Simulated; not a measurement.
Crystal: CaF2.

```
Ca F
1.0
     3.74957    0.00000    0.00000
     0.00000    3.74957    0.00000
     0.00000    0.00000    3.02289
Ca F
1 2
Direct
  0.00000 0.00000 0.50000
  0.50000 0.00000 0.00000
  0.00000 0.50000 0.00000
```

The cell comes from a database or a generator and needn't be the stable form of this composition.

Base run:

| Item | Value |
| --- | --- |
| Program | unnamed code |
| Functional | PBE0 |
| Potentials or basis | built-in PAW |
| Cutoff | 420 eV (not typed: the program's choice for these potentials) |
| k mesh | 6 × 6 × 6 |
| Occupations | fermi-dirac, width 0.05 eV |
| Spin | no spin polarisation |

Its results: band gap on the k mesh 8.26 eV, indirect (least direct gap 8.84 eV); pressure -2.2 GPa.

The run is repeated on the same cell with these changes: functional from PBE0 to HSE06. What comes out?

Band gap on the k mesh 7.47 eV, indirect (least direct gap 8.05 eV); pressure -2.1 GPa.

Caveats: the PAW data sets come from PBE, with cores solved anew for the run's functional, which leaves a small shift of forces and pressure; the thresholds are loose for stress.

Wall time of the runs with 3 atoms in the input: HSE06 band structure, 27 s; PBE0 band structure, 60 s. They ran on one NVIDIA H100 GPU, with 2 threads of AMD EPYC 7R13 (Zen 3). This isn't a like-for-like benchmark. The hosts were shared, and the program was a development build.
